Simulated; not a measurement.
```yaml
crystal:
  lattice:
    - [5.1259735466, -1.8210299446, 0.0]
    - [5.1259735466, 1.8210299446, 0.0]
    - [-4.1750949188, 0.0, 7.2227365212]
  atoms:
    - { symbol: Nb, position: [0.1522, 0.1522, 0.1904] }
    - { symbol: Nb, position: [0.8478, 0.8478, 0.8096] }
    - { symbol: Sb, position: [0.4052, 0.4052, 0.1128] }
    - { symbol: Sb, position: [0.5948, 0.5948, 0.8872] }
    - { symbol: Sb, position: [0.8526, 0.8526, 0.4654] }
    - { symbol: Sb, position: [0.1474, 0.1474, 0.5346] }
basis:
  ecutwfc: 420
  ecutrho_ratio: 4
kpoints:
  mp_grid: { grid: [6, 6, 4] }
hamiltonian:
  xc: pbe
scf:
  occupations: { method: gaussian, width: 0.05 }
output:
  forces: true
  stress: true
  eigenvalues: true
relax:
  f_tol: 0.03
  max_steps: 60
  cell: { stress_tol: 0.3 }
```

**Question.** What does this input ask for?

**Answer.** It asks for a full relaxation of cell and atoms of NbSb2 with PBE (scalar-relativistic), a cutoff of 420 eV (density cutoff 4 times that), a Γ-centred 6×6×4 mesh and Gaussian smearing of 0.05 eV, without spin polarisation. Stop at forces under 0.03 eV/Å and stress under 0.3 GPa, or after 60 steps. Forces, stress and eigenvalues are wanted.

**Question.** How large is the problem?

**Answer.** 86 valence electrons, 2709 plane waves at Γ (in the final cell), 4 symmetry operations and 47 irreducible k-points; it took 42 SCF iterations in all.

Launched as:
```sh
dft run input.yaml --threads 4 --pin off --max-ram 7168MiB --backend cpu --events-out ev --progress --plain --runs-dir out
```

**Question.** About how long does the run take on 4 threads of Intel(R) Xeon(R) 6975P-C (Granite Rapids), on a shared host, and how much memory does it need?

**Answer.** About 20 s, with a peak of 0.74 GiB.

The chain of runs began from a measured cell (COD), expanded in volume.
